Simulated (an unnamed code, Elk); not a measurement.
## Deep levels in Ti3Hg

```
CELL_PARAMETERS angstrom
4.16540 0.00000 0.00000
0.00000 4.16540 0.00000
0.00000 0.00000 4.16540
ATOMIC_POSITIONS crystal
Ti 0.00000 0.50000 0.50000
Ti 0.50000 0.00000 0.50000
Ti 0.50000 0.50000 0.00000
Hg 0.00000 0.00000 0.00000
```

Atoms are numbered in the order listed.

The cell is COD entry 1522698, as deposited and not checked against the literature; nothing was relaxed.

The calculation used DFT, PBE, all-electron APW+lo, Dirac cores, scalar-relativistic bands (Elk 11.2.3 with local patches).

Sampling and basis: a Γ-centred 7×7×7 k mesh, Fermi–Dirac smearing of 0.0272 eV, R·Kmax = 8 on the mean sphere radius, lmax = 10, no spin polarisation; the unnamed code's LAPW agrees with Elk's plain run of this crystal in finding no gap (where the two part, Elk's levels and gaps are left out).

Levels are Kohn–Sham eigenvalues in eV below the Fermi level. Cores are solved by the Dirac equation on point nuclei, without Breit or QED terms; the bands are scalar-relativistic. These are initial-state values: measured binding energies are usually larger (except deep s levels of the heaviest atoms), while splittings and shifts carry over better.

Ti1 (sphere radius 2.37 bohr, 20.23 e inside): 1s 4862.3, 2s 531.10, 2p1/2 442.27, 2p3/2 436.50

(1) List the core levels of Hg4.

(2) What are the spin–orbit splittings of the core shells of Ti1?

Answers

(1) 1s 83047.3, 2s 14704.7, 2p1/2 14105.7, 2p3/2 12157.5, 3s 3487.5, 3p1/2 3218.3, 3p3/2 2786.7, 3d3/2 2342.2, 3d5/2 2249.8, 4s 765.12, 4p1/2 649.78, 4p3/2 545.57, 4d3/2 357.39, 4d5/2 337.97, 4f5/2 95.81, 4f7/2 91.61, 5s 115.47.

(2) 2p 5.8 eV.

Wall-clock with 4 atoms in the input: unnamed code, 32 s, on one thread (processor not recorded). The unnamed code was a development build.
